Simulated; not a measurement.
## ScTe: Sc-45 nuclear quadrupole resonance

Cell: an entry of the Crystallography Open Database (COD; perhaps a calculated or model structure), whose atoms a relaxation with PBE at fixed cell left in place.

```
Sc Te
1.0
     4.12200    0.00000    0.00000
    -2.06100    3.56976    0.00000
     0.00000    0.00000    6.73500
Sc Te
2 2
Direct
  0.00000 0.00000 0.00000
  0.00000 0.00000 0.50000
  0.33333 0.66667 0.25000
  0.66667 0.33333 0.75000
```

Sites (sets of like atoms) are named by element and the number of their first atom in this list.

Method: Kohn–Sham DFT, PBE, plane waves and PAW, scalar-relativistic, 420 eV cutoff, Γ-centred 8×8×4 k-points, Fermi–Dirac smearing 0.05 eV.

Sc-45: I = 7/2, Q = -220.0 mb (year-2017 value). Static lattice, zero field.

Task: At which frequencies do the Sc-45 NQR lines lie?

Result: For I = 7/2 and η = 0 the lines are |C_Q|/14 times 1, 2 and 3; η shifts the lowest up most.

```json
{"site": "Sc", "atoms": "1, 2", "V_zz (10²¹ V/m²)": "-3.06", "C_Q (MHz)": "16.3", "η": "0.00", "line frequencies (MHz)": "1.16, 2.33, 3.49"}
```

An axis of threefold or higher order runs through Sc, so V_zz lies along it and η is zero.

With no gap above 0.1 eV, as in a metal, the gradients converge slowly in k; expect changes of a tenth or more on a denser mesh. Without spin–orbit coupling the gradients at and beside Te can be off by some per cent, at some sites by more.

The run behind this (4 atoms in its input) took 9.5 s on one thread of Arm Neoverse V1. Command: `dft run input.yaml --threads 1 --pin off --max-ram 2560MiB --backend cpu --events-out ev --progress --plain --runs-dir out`. The host was shared with other jobs. The program was a development build.
